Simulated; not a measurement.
# AlNi$_{2}$ (P-3m1) under several functionals

Plane-wave DFT with scalar-relativistic PAW potentials. The same structure was relaxed (cell and atoms, symmetry kept) in separate runs at each level. Whether it is the stable form of this composition wasn't checked. No spin polarisation.

Task: How do the levels PBE, PBE+D3(BJ), PBEsol, r2SCAN compare?

Result:
```csv
level,cutoff (eV),k mesh,V (Å³/atom),a (Å),c (Å),B0 (GPa)
PBEsol,420,12×12×8,11.188,3.975,4.906,190
PBE+D3(BJ),420,12×12×8,11.199,3.976,4.908,–
r2SCAN,500,12×12×8,11.217,3.979,4.909,–
PBE,420,12×12×8,11.619,4.024,4.971,171
```

The usual order of volumes, PBEsol < PBE, holds here (11.188, 11.619 Å³/atom). As a rule PBEsol, built on the gradient expansion of slowly varying densities, lies between LDA and PBE; PBE's stronger gradient term for exchange weakens bonds. Adding D3 to PBE changes the volume by -3.6 %; the term is attractive, so it pulls cells in. In metals the pairwise form ignores screening by the conduction electrons and often pulls in too far. r2SCAN lies 3.5 % under PBE in volume. B0 goes from 189.7 to 170.9 GPa as the volume grows by 3.9 %; on one curve with B' = 4.5 the volume alone, B ∝ V^(−B'), would give 160.0 GPa, and the rest of the difference is the functional's own stiffness.

Timing: 18 of the runs behind this (inputs of 6 atoms) took 57 s to 10 min of wall time each (median 76 s), on one thread of various AMD EPYC and Arm Neoverse processors. Of these: PBE fixed-volume relaxation (7 runs), 60 to 79 s each; r2SCAN cell relaxation, 10 min. The times give a sense of scale, and aren't a controlled comparison. The hosts were shared, and the program was a development build.
